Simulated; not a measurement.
Crystal: CSO.

```
S O C
1.0
     3.29399    1.90179    2.02352
    -3.29399    1.90179    2.02352
     0.00000   -3.80357    2.02352
S O C
1 1 1
Direct
  0.54100 0.54100 0.54100
  0.99149 0.99149 0.99149
  0.79770 0.79770 0.79770
```

The cell comes from a database or a generator and needn't be the stable form of this composition.

Base run:

```yaml
Program: an electronic-structure code
Functional: r2SCAN
Potentials_or_basis: all-electron LAPW, scalar-relativistic
Cutoff: 787 eV (chosen from the basis error)
Basis_error_allowed: 0.002 eV/atom
k_mesh: 7 × 7 × 7
Occupations: fermi-dirac, width 0.05 eV
Spin: no spin polarisation
```

Its results: band gap on the k mesh 5.37 eV, indirect (least direct gap 5.50 eV); pressure -1.8 GPa; largest force 1.622 eV/Å.

**Question.** The run is repeated on the same cell with these changes: functional from r2SCAN to LDA. What comes out?

**Answer.** Band gap on the k mesh 4.78 eV, indirect (least direct gap 4.92 eV); pressure -2.3 GPa; largest force 1.360 eV/Å.

r2SCAN gives the wider gap, since meta-GGAs in the generalised Kohn-Sham scheme recover part of the derivative discontinuity.

Caveats: forces of over 1 eV/Å show positions far from the minimum, so gaps and moduli don't describe the material at rest.

A k mesh can miss the band edges.

Wall time of the runs with 3 atoms in the input: LDA band structure, 71 s; r2SCAN band structure, 74 s. They ran on 2 threads of Arm Neoverse V2. The times give a sense of scale, and aren't a controlled comparison. The hosts were shared with other jobs. The program was a development build.
